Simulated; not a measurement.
## Calculated 119Sn Mössbauer parameters for ZnSnN₂

Cell: a computed structure from the Materials Project (it need not be an observed phase).

```cif
data_ZnSnN2
_symmetry_space_group_name_H-M 'Pna2_1'
_symmetry_Int_Tables_number 33
_cell_length_a 5.8543
_cell_length_b 6.7375
_cell_length_c 5.4806
_cell_angle_alpha 90.000
_cell_angle_beta 90.000
_cell_angle_gamma 90.000
loop_
_atom_site_label
_atom_site_type_symbol
_atom_site_symmetry_multiplicity
_atom_site_Wyckoff_symbol
_atom_site_fract_x
_atom_site_fract_y
_atom_site_fract_z
Zn Zn 4 a 0.5831 0.8749 0.9988
Sn Sn 4 a 0.5884 0.3751 0.9993
N9 N 4 a 0.5824 0.3744 0.3784
N13 N 4 a 0.5797 0.8758 0.3736
```

One atom of each set is listed.

The numbers come from a DFT calculation (PBE, plane waves and PAW, scalar-relativistic, 420 eV cutoff, Γ-centred 5×4×5 k-points, Fermi–Dirac smearing 0.02 eV).

Isomer shifts (against SnO₂) follow from the electron density at the nucleus, δ = α(ρ − ρ₀), with α = 0.099 mm s⁻¹ a₀³ and ρ₀ = 183191.44 a₀⁻³ from a line fitted to 8 measured compounds at this level of theory (rms miss 0.12 mm/s). ΔE_Q = ½eQV_zz(1 + η²/3)^½ with Q = -0.132 b for the 23.9 keV state.

(1) Where do the absorption lines lie?

## Answers

(1) Sn (4 atoms a cell): δ = 0.92, |ΔE_Q| = 0.20 mm/s, a doublet too narrow to resolve, seen as one line at 0.92 mm/s.

Without spin–orbit coupling (the program notes it for Sn) the gradients can shift by some per cent, and by up to a factor of two, as the program warns. With a gap of 0.2 eV on this mesh, the gradients can still move by some per cent as the k-mesh gets denser.

Run time: the run behind this (16 atoms in its input) needed 2.3 min (wall time) on one thread of Intel Xeon at 2.5 GHz (Skylake/Cascade Lake), with a peak memory of 0.7 GiB. Launch command: `dft run input.yaml --threads 1 --pin off --max-ram 3072MiB --backend cpu --events-out ev --progress --plain --runs-dir out`. The host was shared with other jobs. The program was a development build.
